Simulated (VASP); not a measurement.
Set up this calculation in VASP 6.6.1, as the native input.

```
Task                   : single point
Functional             : revPBE
Dispersion             : D3(BJ)
Potentials or basis    : VASP PAW PBE potentials, release 64 (Ni, O)
Cutoff                 : 520 eV
k mesh                 : 11 × 11 × 11
Occupations            : methfessel-paxton, width 0.05 eV
Spin                   : collinear spin, typed start
Starting moments       : [1.0, 0.0, 0.0] μB
Hubbard terms          : Ni d U = 6.0 eV
Dipole correction      : no
Further INCAR settings : ALGO = Normal; EDIFF = 1e-07; NBANDS = 22
```

The structure of NiO2 lies in POSCAR:

```
NiO2
1.0
    1.3436376483      0.7757495579      6.6833548765
   -1.3436376483      0.7757495579      6.6833548765
    0.0000000000     -1.5514991159      6.6833548765
Ni O
1 2
Direct
    0.0000000000      0.0000000000      0.0000000000
    0.3787890000      0.3787890000      0.3787890000
    0.6212110000      0.6212110000      0.6212110000
```

The cell comes from a database or a generator and needn't be the stable form of this composition.

These files were run (other wordings do the same):

INCAR

```
SYSTEM = NiO2
PREC     = Accurate       ! precision mode
ENCUT    = 520            ! plane-wave cutoff, eV
EDIFF    = 1E-7           ! SCF threshold, eV
ISMEAR   = 1              ! smearing method
SIGMA    = 0.05           ! smearing width, eV
LREAL    = .False.        ! projectors in reciprocal space
LASPH    = .True.         ! aspherical terms in the spheres
NELM     = 150            ! most SCF steps
ALGO     = Normal         ! electronic algorithm
ISIF     = 2              ! what is computed and relaxed
LWAVE    = .False.        ! write WAVECAR
LCHARG   = .True.         ! write CHGCAR
ISPIN    = 2              ! spin polarisation
MAGMOM   = 1 0 0          ! initial moments
LORBIT   = 11             ! projections on sites
LMAXMIX  = 4              ! l up to which the mixer works
LDAU     = .True.         ! DFT+U
LDAUTYPE = 2            
LDAUL    = 2 -1           ! shell
LDAUU    = 6 0            ! U, eV
LDAUJ    = 0 0          
LDAUPRINT= 1            
GGA      = RE             ! functional
IVDW     = 12             ! dispersion correction
LELF     = .True.         ! ELF
LVHAR    = .True.       
NBANDS   = 22             ! bands
```

KPOINTS

```
regular mesh
0
Gamma
  11 11 11
  0 0 0
```

Potentials or basis: VASP PAW PBE potentials, release 64 (Ni, O).

Launch:

```bash
$ cat potpaw_PBE.64/Ni/POTCAR potpaw_PBE.64/O/POTCAR > POTCAR
$ mpirun -np 1 vasp_std > vasp.out
```

It gave:

- Pressure: 13.7 GPa
- Largest force: 1.632 eV/Å
- Band gap on the k mesh: 2.08 eV, indirect (least direct gap 2.19 eV)
- Net moment: 0.00 μB per cell
- Valence electrons inside the program's atomic spheres: Ni 10.08; O 4.99
- Dispersion energy per atom: -0.259 eV

Caveat: the PAW data sets were made with another functional, which shifts forces and pressure a little; an odd mesh through Γ misses points on the zone boundary, where band edges often lie.

Run time: 20 min on 1 thread of AMD EPYC 9R45 (Zen 5), with other jobs on the host, peak memory 0.58 GiB.
